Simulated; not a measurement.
# SnSb: energy and pressure over a range of volumes

How stiff is SnSb, and at what volume does the pressure vanish? The cell is scaled evenly, atoms carried along, and solved with LAPW, PAW and all-electron datasets made for the crystal.

Program: an electronic-structure code. Level of theory: DFT PBE, scalar-relativistic. These are calculated values, not measurements.

## Step 1: The starting structure

Symmetry: R-3m, No. 166, trigonal system. The conventional cell has a = 4.307 Å, b = 4.307 Å, c = 10.721 Å, α = 90.00°, β = 90.00°, γ = 120.00°. Sn (site symmetry -3m) has 6 Sb at 3.06 Å as nearest neighbours. Around Sb (site symmetry -3m) lie 6 Sn at 3.06 Å.

Structure file:

```cif
data_structure
_symmetry_space_group_name_H-M 'R-3m:H'
_symmetry_Int_Tables_number 166
_cell_length_a 4.3068
_cell_length_b 4.3068
_cell_length_c 10.7212
_cell_angle_alpha 90.000
_cell_angle_beta 90.000
_cell_angle_gamma 120.000
_cell_volume 172.22
loop_
_atom_site_label
_atom_site_type_symbol
_atom_site_symmetry_multiplicity
_atom_site_Wyckoff_symbol
_atom_site_fract_x
_atom_site_fract_y
_atom_site_fract_z
_atom_site_occupancy
Sn1 Sn 3 a 0.00000 0.00000 0.00000 1
Sb1 Sb 3 b 0.33333 0.66667 0.16667 1
```

The file gives the conventional cell by its symmetry; the runs use the cell typed in the input.

Structure: COD 9013158, as refined from experiment and not relaxed.

Atoms are numbered in the order of the input: Sn1, Sb2.

## Step 2: Volume × 0.95, LAPW

input.yaml

```yaml
crystal:
  lattice:
    - [2.1169083355, 1.2221975974, 3.5131638857]
    - [-2.1169083355, 1.2221975974, 3.5131638857]
    - [0.0, -2.4443951946, 3.5131638857]
  atoms:
    - { symbol: Sn, position: [0.0, 0.0, 0.0] }
    - { symbol: Sb, position: [0.5, 0.5, 0.5] }
kpoints:
  mp_grid: { grid: [12, 12, 12] }
scf:
  occupations: { method: fermi_dirac, width: 0.05 }
hamiltonian:
  xc: pbe
  pseudopotentials: { kind: all_electron, lapw: { basis_error: 0.0005 } }
output:
  forces: true
  stress: true
  eigenvalues: true
```

## Step 3: Volume × 0.95, PAW

Edit input.yaml of step 2 so:

```diff
@@ -14,3 +14,3 @@
   xc: pbe
-  pseudopotentials: { kind: all_electron, lapw: { basis_error: 0.0005 } }
+  pseudopotentials: { kind: paw }
 output:
@@ -19 +19,2 @@
   eigenvalues: true
+  efg: { contact_densities: true }
```

## Step 4: Volume × 0.95, crystal datasets

Edit input.yaml of step 3 so:

```diff
@@ -14,3 +14,3 @@
   xc: pbe
-  pseudopotentials: { kind: paw }
+  pseudopotentials: { kind: all_electron, datasets: crystal }
 output:
```

## Step 5: Volume × 0.975, LAPW

input.yaml

```yaml
crystal:
  lattice:
    - [2.135317158, 1.232825936, 3.5437146703]
    - [-2.135317158, 1.232825936, 3.5437146703]
    - [0.0, -2.4656518719, 3.5437146703]
  atoms:
    - { symbol: Sn, position: [0.0, 0.0, 0.0] }
    - { symbol: Sb, position: [0.5, 0.5, 0.5] }
kpoints:
  mp_grid: { grid: [12, 12, 12] }
scf:
  occupations: { method: fermi_dirac, width: 0.05 }
hamiltonian:
  xc: pbe
  pseudopotentials: { kind: all_electron, lapw: { basis_error: 0.0005 } }
output:
  forces: true
  stress: true
  eigenvalues: true
```

## Step 6: Volume × 0.975, PAW

Edit input.yaml of step 5 so:

```diff
@@ -14,3 +14,3 @@
   xc: pbe
-  pseudopotentials: { kind: all_electron, lapw: { basis_error: 0.0005 } }
+  pseudopotentials: { kind: paw }
 output:
@@ -19 +19,2 @@
   eigenvalues: true
+  efg: { contact_densities: true }
```

## Step 7: Volume × 1.025, LAPW

input.yaml

```yaml
crystal:
  lattice:
    - [2.1712115454, 1.2535495702, 3.6032840259]
    - [-2.1712115454, 1.2535495702, 3.6032840259]
    - [0.0, -2.5070991404, 3.6032840259]
  atoms:
    - { symbol: Sn, position: [0.0, 0.0, 0.0] }
    - { symbol: Sb, position: [0.5, 0.5, 0.5] }
kpoints:
  mp_grid: { grid: [12, 12, 12] }
scf:
  occupations: { method: fermi_dirac, width: 0.05 }
hamiltonian:
  xc: pbe
  pseudopotentials: { kind: all_electron, lapw: { basis_error: 0.0005 } }
output:
  forces: true
  stress: true
  eigenvalues: true
```

## Step 8: Volume × 1.025, PAW

Edit input.yaml of step 7 so:

```diff
@@ -14,3 +14,3 @@
   xc: pbe
-  pseudopotentials: { kind: all_electron, lapw: { basis_error: 0.0005 } }
+  pseudopotentials: { kind: paw }
 output:
@@ -19 +19,2 @@
   eigenvalues: true
+  efg: { contact_densities: true }
```

## Step 9: Volume × 1.05, LAPW

input.yaml

```yaml
crystal:
  lattice:
    - [2.1887220722, 1.2636592776, 3.632344023]
    - [-2.1887220722, 1.2636592776, 3.632344023]
    - [0.0, -2.527318555, 3.632344023]
  atoms:
    - { symbol: Sn, position: [0.0, 0.0, 0.0] }
    - { symbol: Sb, position: [0.5, 0.5, 0.5] }
kpoints:
  mp_grid: { grid: [12, 12, 12] }
scf:
  occupations: { method: fermi_dirac, width: 0.05 }
hamiltonian:
  xc: pbe
  pseudopotentials: { kind: all_electron, lapw: { basis_error: 0.0005 } }
output:
  forces: true
  stress: true
  eigenvalues: true
```

## Step 10: Volume × 1.05, PAW

Edit input.yaml of step 9 so:

```diff
@@ -14,3 +14,3 @@
   xc: pbe
-  pseudopotentials: { kind: all_electron, lapw: { basis_error: 0.0005 } }
+  pseudopotentials: { kind: paw }
 output:
@@ -19 +19,2 @@
   eigenvalues: true
+  efg: { contact_densities: true }
```

## Step 11: Volume × 1.05, crystal datasets

Edit input.yaml of step 10 so:

```diff
@@ -14,3 +14,3 @@
   xc: pbe
-  pseudopotentials: { kind: paw }
+  pseudopotentials: { kind: all_electron, datasets: crystal }
 output:
```

(Steps that only read results are left out.)

**Question.** What will these runs give? Wanted: equilibrium volume; bulk modulus (for each run or level that gives them).

As calculated:

| quantity | value |
| --- | --- |
| equilibrium volume (LAPW) | 29.634 Å³/atom |
| bulk modulus (LAPW) | 51 GPa |
| its pressure derivative (LAPW) | 4.9 |
| equilibrium volume (PAW) | 29.631 Å³/atom |
| bulk modulus (PAW) | 51 GPa |
| its pressure derivative (PAW) | 4.9 |

**Reading.** By LAPW, the pressure vanishes at 29.63 Å³/atom (+3.2 % from the starting cell) and the bulk modulus there is 51 GPa (Birch-Murnaghan, third order). Shape and positions are held, so a fully relaxed modulus can be lower. PAW's volume lies -0.01 % and its modulus less than 0.1 % from LAPW's. No thermal or zero-point expansion is included. Spin-orbit coupling is left out, though the cell holds Sb; in elements this heavy it can shift bands and gaps by tenths of an eV.

Run times: 13 timed runs behind this (inputs of 2 atoms) took 10 to 71 s of wall time each (median 35 s), on one thread (processor not recorded). The program was a development build.
